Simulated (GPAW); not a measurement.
NaCl:

```
Cl Na
1.0
     0.00000    2.79406    2.79406
     2.79406    0.00000    2.79406
     2.79406    2.79406    0.00000
Cl Na
1 1
Direct
  0.50000 0.50000 0.50000
  0.00000 0.00000 0.00000
```

The cell is a database's computed one.

- Program: GPAW 26.7.0
- Task: relaxation of cell and atoms
- Functional: PBEsol
- Dispersion: D3(BJ)+ATM
- Potentials or basis: PAW data sets generated in the run's folder for this functional
- Cutoff: 800 eV
- Basis: pw
- k mesh: 8 × 8 × 8
- Occupations: fermi-dirac, width 0.05 eV
- Spin: no spin polarisation

At the start: pressure -1.0 GPa; volume 21.81 Å³/atom.

Problem. Where does the relaxation end?

Solution. Over 3 steps the energy falls by 2.7 meV/atom and the volume is 20.94 Å³/atom (-4.0 %); space group Fm-3m (No. 225, to 0.05 Å).

Step by step:
```csv
step,energy change (eV),largest force (eV/Å),pressure (GPa),volume (Å³)
1,0.0000,0.0000,-1.05,43.63
2,-0.0008,0.0000,-0.97,43.49
3,-0.0054,0.0000,0.06,41.89
```

Final structure:
```yaml
crystal:
  lattice:
    - [0.00000, 2.75651, 2.75651]
    - [2.75651, 0.00000, 2.75651]
    - [2.75651, 2.75651, 0.00000]
  atoms:
    - { symbol: Cl, position: [0.50000, 0.50000, 0.50000] }
    - { symbol: Na, position: [0.00000, 0.00000, 0.00000] }
```

Caveat: the real-space grid changes only in steps as the cell moves.

Time and hardware: the GPAW run behind this (2 atoms in its input) took 44 s of wall time on one thread of Arm Neoverse V2. The host was shared with other jobs.
